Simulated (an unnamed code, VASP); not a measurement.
## Two plane-wave programs on AlN

INCAR

```
ALGO = Normal
EDIFF = 1E-7
ENCUT = 520
GGA = PS
ISIF = 2
ISMEAR = 0
LASPH = True
LCHARG = False
LREAL = False
LWAVE = False
NBANDS = 11
NELM = 80
PREC = Accurate
SIGMA = 0.05
```

KPOINTS

```
k-points
0
Gamma
  10 10 10
```

File POSCAR:

```
AlN
1.0
   -0.2305570348      2.0750133135      2.0750133135
    2.0750133135     -0.2305570348      2.0750133135
    2.0750133135      2.0750133135     -0.2305570348
Al N
1 1
Direct
    0.0000000000      0.0000000000      0.0000000000
    0.7500000000      0.7500000000      0.7500000000
```

Input for the unnamed code:

```yaml
crystal:
  lattice:
    - [-0.2305570348, 2.0750133135, 2.0750133135]
    - [2.0750133135, -0.2305570348, 2.0750133135]
    - [2.0750133135, 2.0750133135, -0.2305570348]
  atoms:
    - { symbol: Al, position: [0.0, 0.0, 0.0] }
    - { symbol: "N", position: [0.75, 0.75, 0.75] }
basis:
  ecutwfc: 420
kpoints:
  mp_grid: { grid: [10, 10, 10] }
hamiltonian:
  xc: pbesol
scf:
  occupations: { method: gaussian, width: 0.05 }
output:
  forces: true
  stress: true
  eigenvalues: true
  write_density: true
  write_potential: true
  elf: true
  volumetric_format: npy
```

Alike in both runs: task single point; functional PBEsol; k mesh 10 × 10 × 10; occupations gaussian, width 0.05 eV; no spin polarisation.

|  | VASP | unnamed code |
| --- | --- | --- |
| version | VASP 6.6.1 | unnamed code |
| potentials or method | VASP PAW PBE potentials, release 64 (Al, N) | scalar-relativistic, plane waves, PAW |
| plane-wave cutoff (eV) | 520 | 420 |
| valence electrons in the cell | 8 | 8 |

```csv
,VASP,unnamed code,unnamed code less VASP
gap on the k mesh at the Fermi level (eV),2.56,2.58,+0.023
least direct gap on the mesh (eV),3.27,3.27,-0.002
pressure (GPa),9.5,9.3,-0.21
largest component of the traceless stress (GPa),28.28,27.86,-0.419
rms of the force components (eV/Å),1.943,1.904,-0.0390
```

Atom by atom the forces differ by 0.039 eV/Å (rms over components). The functional is the same, so the differences come from potentials, cutoffs and numerics.

Caveats: the PAW data sets were made with another functional, which shifts forces and pressure a little (VASP). As with any semilocal functional, this PBEsol gap is likely too small. A k mesh can miss the band edges.

Run times:

- unnamed code: 5.3 s of wall time on 1 thread of an Intel Xeon at 2.7 GHz, started by `dft run input.yaml --threads 1 --pin off --max-ram 2560MiB --backend cpu --events-out ev --progress --plain --runs-dir out`.

Each run was timed once on a host shared with other jobs, which can slow it. A time includes anything else that the run computed. The unnamed code was a development build.
